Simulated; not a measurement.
**TiS: squeezing one contact**

One table from this session's results is given with a row withheld; the runs are named, their logs left out.

Method: DFT, LDA, PAW with the program's default frozen-core files, scalar-relativistic.

1 further run of the same task is left out (it didn't finish).

### The starting structure

The structure is hexagonal, space group P-6m2 (No. 187). Conventional cell: a = 3.267 Å, b = 3.267 Å, c = 3.217 Å, α = 90.00°, β = 90.00°, γ = 120.00°. Ti (site symmetry -6m2) has 6 S at 2.48 Å as nearest neighbours. S (site symmetry -6m2) is surrounded by 6 Ti at 2.48 Å.

Structure file:

```
Ti S
1.0
     3.26717    0.00000    0.00000
    -1.63359    2.82945    0.00000
     0.00000    0.00000    3.21706
Ti S
1 1
Direct
  0.66667 0.33333 0.00000
  0.00000 0.00000 0.50000
```

Atoms are numbered in the order of the input: Ti1, S2.

The first run:

File input.yaml:

```yaml
crystal:
  lattice:
    - [3.2671707815, 0.0, 0.0]
    - [-1.6335853908, 2.8294528953, 0.0]
    - [0.0, 0.0, 3.21706211]
  atoms:
    - { symbol: Ti, position: [0.6666666667, 0.3333333333, 0.0] }
    - { symbol: S, position: [0.0, 0.0, 0.5] }
kpoints:
  mp_grid: { grid: [11, 11, 9] }
scf:
  occupations: { method: fermi_dirac, width: 0.05 }
hamiltonian:
  xc: lda
  pseudopotentials: { kind: paw }
output:
  forces: true
  stress: true
  eigenvalues: true
  efg: { contact_densities: true }
  populations: true
```

Launch:

```
$ dft run input.yaml --threads 1 --pin off --max-ram 2048MiB --backend cpu --events-out ev --progress --plain --runs-dir out
```

Steps of the session up to this table: Shortest bond scaled by 1, PAW; Shortest bond scaled by 1.1, PAW; Shortest bond scaled by 0.88, PAW; Shortest bond scaled by 0.76, PAW; Shortest bond scaled by 0.64, PAW; Shortest bond scaled by 0.64, PAW (partial_waves polarizable).

One table of the session follows, with a row left open; its other results are not shown here.

```
                         method  length (Å)  F from the given length (eV/cell)  force along the bond (eV/Å)  pressure (GPa)  largest force (eV/Å)
                            PAW       1.587                              8.385                       32.572           84.21                32.573
                            PAW       1.884                              2.373                       11.235           24.65                11.241
                            PAW       2.182                              0.419                        3.191           -2.13                 3.212
                            PAW       2.479                              0.000                        0.000           -9.21                 0.000
                            PAW       2.727                                  ?                            ?               ?                     ?
PAW (partial_waves polarizable)       1.587                                  –                       32.551           84.16                32.551
```

Q: Estimate the row for PAW, 2.727 from the others.

As computed: F from the given length (eV/cell): 0.248; force along the bond (eV/Å): -2.043; pressure (GPa): -4.98; largest force (eV/Å): 2.044. In the column «F from the given length (eV/cell)» it lies between PAW, 2.479 (0.000) and PAW, 2.182 (0.419).

Run times: 6 timed runs behind this (inputs of 2 atoms) needed 1.8 to 4.6 s of wall time each (median 4.5 s), on one thread of AMD EPYC 9R45 (Zen 5). The hosts were shared, so the times are rough. The program was a development build.
